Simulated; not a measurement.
A 5-atom cell of SrZn2Sb2 started from a crystallographic database was relaxed with 4 functionals in a plane-wave code, cell and atoms free, the symmetry of the start kept (meshes: PBE 6×6×4, r2SCAN 6×6×4, PBEsol 6×6×4, LDA 6×6×4). (Simulation; spin polarisation is off.)

The PBEsol result:
```
CELL_PARAMETERS angstrom
4.48742 0.00000 0.00000
-2.24371 3.88622 0.00000
0.00000 0.00000 7.57194
ATOMIC_POSITIONS crystal
Sr 0.00000 0.00000 0.00000
Zn 0.33333 0.66667 0.63493
Zn 0.66667 0.33333 0.36507
Sb 0.33333 0.66667 0.27020
Sb 0.66667 0.33333 0.72980
```

Space group P-3m1 (No. 164), trigonal; conventional cell a = 4.487 Å, c = 7.572 Å, 26.41 Å³ an atom. Sr has 6 Sb at 3.30 Å; Zn has 4 Sb at 2.69–2.76 Å; Sb has 4 Zn at 2.69–2.76 Å and 3 Sr at 3.30 Å.

Task: Order the functionals by the relaxed volume, smallest first.
A. PBE
B. PBEsol
C. LDA
D. r2SCAN

Result: C (25.43 Å³/atom), B (26.41 Å³/atom), D (27.25 Å³/atom), A (27.92 Å³/atom).

Task: What lattice does PBE give?

Result: a = 4.569 Å, c = 7.723 Å; the volume differs by +5.7 % from PBEsol's. Sr has 6 Sb at 3.37 Å; Zn has 4 Sb at 2.74–2.81 Å; Sb has 4 Zn at 2.74–2.81 Å and 3 Sr at 3.37 Å.

Task: What lattice does r2SCAN give?

Result: a = 4.518 Å, c = 7.706 Å; the volume differs by +3.2 % from PBEsol's. Around Sr lie 6 Sb at 3.35 Å; around Zn lie 4 Sb at 2.71–2.79 Å; around Sb lie 4 Zn at 2.71–2.79 Å and 3 Sr at 3.35 Å.

Task: Held at the r2SCAN cell, what mean stress do LDA and PBE find, and does its sign point to their own minimum?

Result: Yes. LDA -3.16 GPa, and its relaxed volume is -6.7 % from r2SCAN's; PBE +1.21 GPa, and its relaxed volume is +2.5 % from r2SCAN's. Compression counts positive, so a positive stress asks for a larger cell.

The cell is metallic with PBE, PBEsol, LDA, and these meshes limit the relaxed cells of a metal.
